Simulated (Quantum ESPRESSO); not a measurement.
# TePd under changes of volume

One of the cells (21.171 Å³/atom); the others are scaled copies at fixed shape and fractional positions:

```
Te Pd
1.0
     4.15210    0.00000    0.00000
    -2.07605    3.59582    0.00000
     0.00000    0.00000    5.67190
Te Pd
2 2
Direct
  0.66667 0.33333 0.75000
  0.33333 0.66667 0.25000
  0.00000 0.00000 0.50000
  0.00000 0.00000 0.00000
```

```yaml
Program: Quantum ESPRESSO 7.5
Functional: PBE
Potentials_or_basis: SSSP 1.3 efficiency PBE
Cutoff: 816 eV
Density_cutoff: 5987 eV
k_mesh: 7 × 7 × 5
Occupations: fermi-dirac, width 0.05 eV
Spin: no spin polarisation
```

```tsv
volume (Å³/atom)	energy over the lowest point (meV/atom)	pressure (GPa)
19.900	95.65	14.7
20.324	61.31	11.3
20.747	35.49	8.2
21.171	17.25	5.5
21.594	?	?
22.018	0.22	1.0
22.441	0.00	-0.9
```

Task: What does the run at 21.594 Å³/atom give?

Result: Energy over the lowest point 5.75 meV/atom; pressure 3.1 GPa.

Worked out: A Birch-Murnaghan fit of order 3 (a polynomial in V^(-2/3)) to the other rows has its minimum at 22.25 Å³/atom with B0 = V·E''(V) = 99 GPa and B' = 5.2 at fixed shape and positions, which overstates the stiffness. It gives 5.75 meV/atom at 21.594 Å³/atom, against the run's 5.75, and -dE/dV = 3.2 GPa, against 3.1.

Energies are extrapolated to zero smearing.

Cost: 7 timed runs behind this (PBE single point; inputs of 4 atoms) took 61 to 63 s of wall time each (median 63 s), on one thread of Arm Neoverse V2. Launch command: `OMP_NUM_THREADS=1 pw.x -in pw.in > pw.out`. The hosts were shared, so the times are rough.
